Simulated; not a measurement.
The system is SmC2.

```
CELL_PARAMETERS angstrom
-1.88658 1.88658 3.18045
1.88658 -1.88658 3.18045
1.88658 1.88658 -3.18045
ATOMIC_POSITIONS crystal
Sm 0.00000 0.00000 0.00000
C 0.39847 0.39847 0.00000
C 0.60153 0.60153 0.00000
```

The cell comes from a database or a generator and needn't be the stable form of this composition.

Below is the output of the program for this cell. Logs are shortened: lines on timing, memory, paths and dates and some standing lists are left out, and cuts for length are marked.

```text
Warning: output.stress: scf.convergence.dr2_threshold = 1e-7 eV (the SCF's general default) is looser than the 3e-10 eV advised for a printed stress (1e-10 eV for each atom of the cell: 3). What an SCF threshold leaves in a stress goes as its square root, and in the free energy as the threshold itself, and one threshold admits the most on a small cell: of the crystals measured, under no hybrid functional and no lock of the moments, on runs that ended without the residual-converged pass, on stresses that held no estimate of that error, the worst erred by over 100 MPa in a component at 1e-7 eV an atom and by under 5 at 1e-10. Set scf.convergence.dr2_threshold to 3e-10 eV or tighter. The threshold is an SCF's pass mark: one that does not reach it within its budget of iterations ends unconverged, or closes short of it on a stop that the run arms, and scf.convergence.dr2_threshold's page says what that costs each kind of run
Warning: RAYON_NUM_THREADS=2 ignored (pool sized by the plan → 2); use --threads N
scf.n_extra_bands = 7 over 24 filled bands (N_el = 24.0): the run solves 31 bands
Engine: dft, x86_64-unknown-linux-gnu
Pseudopotentials: kind: paw_fr
Pseudopotential: Sm, paw_fr, valence charge 16, recommended cutoff 420 eV (normal), Sm.paw#standard-fr
Pseudopotential: C, paw_fr, valence charge 4, recommended cutoff 420 eV (normal), C.paw#standard-fr
Functional definition: PBEsol
  exchange = pbesol_x
  correlation = pbesol_c
Crystal: 3 atoms, lattice volume = 45.279 Å³
Basis set: ecut = 420 eV, 879 PW (Γ), exchange–correlation on 60×60×60 points (8 copies of the dense FFT grid, shifted against one another)
Bands: 31, of which v1, the nominal top of the filled ones, is band 24 counted from 1 (23 counted from 0)
Symmetry: 8 space group operations + 8 with time reversal
Magnetic group: BNS 139.537 (UNI 1197), of the structure as read, at distance tolerance 3.6e-5 Å
k-points: 102 of 1000 (time reversal used)
Projection manifold: j_resolved (fully-relativistic pseudo-atomic orbitals)
Non-local potential: Sm, projectors of the file, l = 0: 3, l = 1: 4, l = 2: 4, l = 3: 6
Non-local potential: C, projectors of the file, l = 0: 2, l = 1: 4, l = 2: 2
PAW form: soft (Blöchl's): semilocal exchange-correlation on the pseudo side does not see the compensation charge
PAW frozen core: Sm, regenerated for the run's functional, and the local potential with it (the file was generated under x = pbe(κ = 0.804, μ = 0.2195149727645171), c = pbe(β = 0.06672455060314922))
PAW frozen core: C, regenerated for the run's functional, and the local potential with it (the file was generated under x = pbe(κ = 0.804, μ = 0.2195149727645171), c = pbe(β = 0.06672455060314922))
PAW one-centre angular grid: Sm, 590 points (default); XC on 64 Gauss nodes
[... 43 lines left out ...]
--- Per-component energies (eV) ---
  E_band       = 15.129448
  E_kinetic    = 513.880761
  E_local      = -1624.223037  (includes V_loc(G=0)·N_el)
  E_nonlocal   = 449.050081
  E_hartree    = 606.534356
  E_xc         = -271.819305
  E_vxc        = -312.426047  (∫ρ·V_xc dr)
  E_paw        = -6320.269131  (= ΣΔE_a)
  E_vpaw       = -224.219267  (= ΣTr[D̂ρ^β])
  E_aug_tail   = 0.000013  (compensation charges beyond the density's cutoff)
  E_ewald      = -2000.382823
  E_core_change = 0.554968  (= ΣΔE_core)
  E_smearing   = -0.073580  (= −TS)
  E_closure    = -0.000000  (closes the sum)
  Σ components = -8646.747698   (vs F -8646.747698, Δ=0.00e0)
--- Forces (eV/Å), atoms counted from 1 ---
  atom   1  Sm    -0.00000000    -0.00000000     0.00000000
  atom   2  C      0.00000000    -0.00000000     0.39671800
  atom   3  C      0.00000000    -0.00000000    -0.39671800
  max |Σ_I F_I| component: 1.11e-16 eV/Å
--- Stress (GPa, compression-positive) ---
        0.251560       0.000000       0.000000
        0.000000       0.251560       0.000000
        0.000000       0.000000      -2.097932
  P = ⅓ Tr σ = -0.5316 GPa (-5.316 kbar)
--- Band table (eV; the first three rows and the last of 102) ---
  k-point 0: bands = ["-28.5268", "-26.1209", "-10.1070", "-9.4519", "-6.8754", "-6.0136", "-5.4431", "-5.1109", "-3.6148", "-3.5765", "6.1794", "6.3476", "6.6007", "6.7011", "8.1059", "8.1527", "8.3294", "8.4202", "10.6334", "10.7427", "10.7509", "10.9894", "11.1374", "11.3021", "11.3449", "11.3819", "11.4422", "11.6738", "11.7076", "12.2089", "12.9125"]
  k-point 1: bands = ["-28.5209", "-26.1134", "-10.1437", "-9.4766", "-6.9709", "-6.0976", "-5.4857", "-5.2862", "-3.4128", "-3.2680", "6.1773", "6.3531", "6.4851", "6.5898", "7.7093", "7.8948", "8.0710", "8.3113", "10.5382", "10.6790", "10.7300", "10.8367", "11.0174", "11.1770", "11.2295", "11.2761", "11.3413", "12.1090", "12.1411", "12.8406", "13.3009"]
  k-point 2: bands = ["-28.5056", "-26.0940", "-10.2295", "-9.5360", "-7.1574", "-6.2727", "-5.5692", "-5.5222", "-3.0813", "-2.8447", "6.0676", "6.2568", "6.2900", "6.4017", "7.3332", "7.4678", "7.9854", "8.2187", "10.1169", "10.5692", "10.6362", "10.7021", "10.7102", "10.9455", "11.0672", "11.1365", "11.2137", "13.1528", "13.5194", "13.9615", "14.1942"]
  k-point 101: bands = ["-28.4985", "-26.0839", "-10.2206", "-9.7026", "-7.0004", "-6.3634", "-6.0496", "-5.2707", "-3.3736", "-3.3653", "5.2381", "5.5542", "7.7299", "7.8509", "7.9434", "8.1172", "8.9141", "8.9898", "10.6100", "10.6782", "10.7729", "10.8715", "10.8786", "10.9316", "11.0199", "11.3411", "11.4908", "14.2073", "14.3652", "14.4825", "14.5053"]
```

Question: Write the input and the command behind it.

Answer: Band structure with PBEsol, non-collinear spin, ferromagnetic start, spin-orbit coupling. The files as run (others can give the same):

input.yaml
```yaml
crystal:
  lattice:
    - [-1.8865757328, 1.8865757328, 3.180447582]
    - [1.8865757328, -1.8865757328, 3.180447582]
    - [1.8865757328, 1.8865757328, -3.180447582]
  atoms:
    - { symbol: Sm, position: [0.0, 0.0, 0.0], spin: 5.0, spin_axis: [0.0, 0.0, 5.0] }
    - { symbol: C, position: [0.39847388, 0.39847388, 0.0] }
    - { symbol: C, position: [0.60152612, 0.60152612, 0.0] }
hamiltonian:
  xc: pbesol
  pseudopotentials: { kind: paw_fr }
magnetization:
  noncollinear: true
  spin_orbit: true
kpoints:
  mp_grid: { grid: [10, 10, 10] }
  band_path:
    path:
      - [[0.0, 0.0, 0.0], [0.5, -0.5, 0.0], [0.5, -0.5, 0.1759308526], [0.3379654263, -0.3379654263, 0.3379654263], [0.0, 0.0, 0.0], [0.5, 0.5, -0.5], [0.6620345737, 0.3379654263, -0.3379654263], [0.5, 0.0, 0.0], [0.75, -0.25, -0.25], [0.8240691474, 0.1759308526, -0.5], [0.5, 0.5, -0.5]]
      - [[0.5, -0.5, 0.0], [0.75, -0.25, -0.25]]
    npoints: 14
scf:
  occupations: { method: fermi_dirac, width: 0.05 }
  n_extra_bands: 7
output:
  forces: true
  stress: true
  eigenvalues: true
  fatbands: false
```

Potentials or basis: built-in PAW.
Command:
```sh
$ dft run input.yaml --threads 2 --pin off --max-ram 5632MiB --backend cpu --events-out ev --progress --plain --runs-dir out
```

Caveat: the magnetic or orbital state may not be the lowest; without U or exact exchange the f levels are misplaced, which can close gaps and shift moments and volumes; the PAW data sets come from PBE, with cores solved anew for the run's functional, which leaves a small shift of forces and pressure; the thresholds are loose for stress.

Timing: the PBEsol band structure with spin-orbit coupling behind this (3 atoms in its input) took 27 s of wall time on 2 threads of Intel Xeon 6975P-C (Granite Rapids), with a peak memory of 0.71 GiB. The host was shared with other jobs. The program was a development build.
